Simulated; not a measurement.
This Sc3In structure is the end of a relaxation. The cell was found from a structure generator's guess, not taken from experiment.

The calculation used DFT PBE, scalar-relativistic, plane waves, PAW. Cutoff 420 eV, Γ-centred mesh, Gaussian smearing, no spin polarisation.

```cif
data_structure
_symmetry_space_group_name_H-M 'P 1'
_symmetry_Int_Tables_number 1
_cell_length_a 3.3060
_cell_length_b 3.3060
_cell_length_c 11.1154
_cell_angle_alpha 90.000
_cell_angle_beta 90.000
_cell_angle_gamma 120.000
_cell_volume 105.21
loop_
_atom_site_label
_atom_site_type_symbol
_atom_site_fract_x
_atom_site_fract_y
_atom_site_fract_z
_atom_site_occupancy
Sc1 Sc 0.00000 0.00000 0.72662 1
Sc2 Sc 0.00000 0.00000 0.27338 1
Sc3 Sc 0.66667 0.33333 0.50000 1
In1 In 0.00000 0.00000 0.00000 1
```

The zero of energy is the elements' standard structures at the same level; no fitted shifts are applied.

Question: Find its symmetry and describe it.

Answer: P-6m2 (No. 187). Conventional cell: a = 3.306 Å, c = 11.115 Å. Sc on a site of symmetry 3m is surrounded by 1 In at 3.04 Å and 9 Sc at 3.16–3.31 Å; Sc on a site of symmetry -6m2 has 12 Sc at 3.16–3.31 Å; In is surrounded by 2 Sc at 3.04 Å and 6 In at 3.31 Å.

Question: What is its formation energy per atom?

Answer: +0.08 eV/atom. The separate elements lie lower, so it is unstable against them.

Question: Is it a metal?

Answer: Yes, bands cross the Fermi level on the 18×18×4 mesh.

The last run used an 18×18×4 mesh (in the run's order of axes) for its 4-atom cell and Gaussian smearing of 0.10 eV. Symmetry constrained the relaxation, so the result can be a saddle point. Another cell of Sc3In relaxed alike but with spin, in P6_3/mmc (a cell as deposited in COD), lies 0.38 eV/atom lower, so this cell isn't the stable form at this level.

Wall-clock times, where recorded: PBE single point (2 runs, 4 atoms), 3.4 to 14 s each; PBE cell relaxation (3 runs, 4 to 8 atoms), 87 s to 3.4 min each. They ran on one thread of Arm Neoverse V2. Launch command: `dft run input.yaml --threads 1 --pin off --max-ram 2560MiB --backend cpu --events-out ev --progress --plain --runs-dir out`. Each time covers all that its run computed. The hosts were shared, so the times are rough. The program was a development build.
